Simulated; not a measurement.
## AlNi2: do energies and stresses tell the same story?

The calculation used DFT PBE, scalar-relativistic, plane waves, PAW.

Settings: cutoff 420 eV, Γ-centred mesh 12×12×8 on the computed 6-atom cell, Gaussian smearing of 0.10 eV; no spin polarisation.

Relaxed cell: P-3m1, a = 4.024 Å, b = 4.024 Å, c = 4.971 Å, α = 90.00°, β = 90.00°, γ = 120.00°, 6 atoms in the primitive cell. Whether it is the stable form of this composition wasn't checked.

Energies at zero smearing and pressures from the stress tensor, at volumes with shape and atoms relaxed:
```tsv
V (Å³/atom)	E − E(first) (meV/atom)	P (GPa)
10.225	0.00	29.19
10.574	-53.17	19.98
10.922	-87.88	12.18
11.271	-106.97	5.59
11.619	-112.84	0.01
11.968	-107.53	-4.72
12.316	-92.75	-8.72
12.781	-60.82	-13.10
```

**Question.** Check P = −dE/dV between neighbouring volumes, and get the bulk modulus from the pressures alone.

**Answer.** With 1 eV/Å³ = 160.2 GPa:
```csv
middle V (Å³/atom),−ΔE/ΔV (GPa),mean P (GPa)
10.399,24.438,24.586
10.748,15.952,16.081
11.096,8.776,8.887
11.445,2.700,2.798
11.794,-2.443,-2.359
12.142,-6.792,-6.721
12.549,-11.008,-10.908
```

The two differ by 0.15 GPa at most. The mean of two end pressures misses the average over a step by about ΔV² P″/12, up to 0.13 GPa here; with that taken off 0.02 GPa remains. Around V = 11.619 Å³/atom, the two neighbours give B = −V ΔP/ΔV = 11.619 × 10.31 / 0.697 = 171.9 GPa, against B0 = 170.9 GPa from the Birch–Murnaghan fit of the energies.

A ferromagnetic start lost its moments in a first run, so spin was left out; other magnetic orders weren't tried.

Wall-clock times with 6 atoms in the input, where recorded: PBE fixed-volume relaxation (7 runs), 60 to 79 s each; PBE cell relaxation, 2.1 min; PBE single point, 2.4 min. They ran on one thread of AMD EPYC 7R43 (Zen 3). Launch command: `dft run input.yaml --threads 1 --pin off --max-ram 2560MiB --backend cpu --events-out ev --progress --plain --runs-dir out`. Each time covers all that its run computed. The hosts were shared, so the times are rough. The program was a development build.
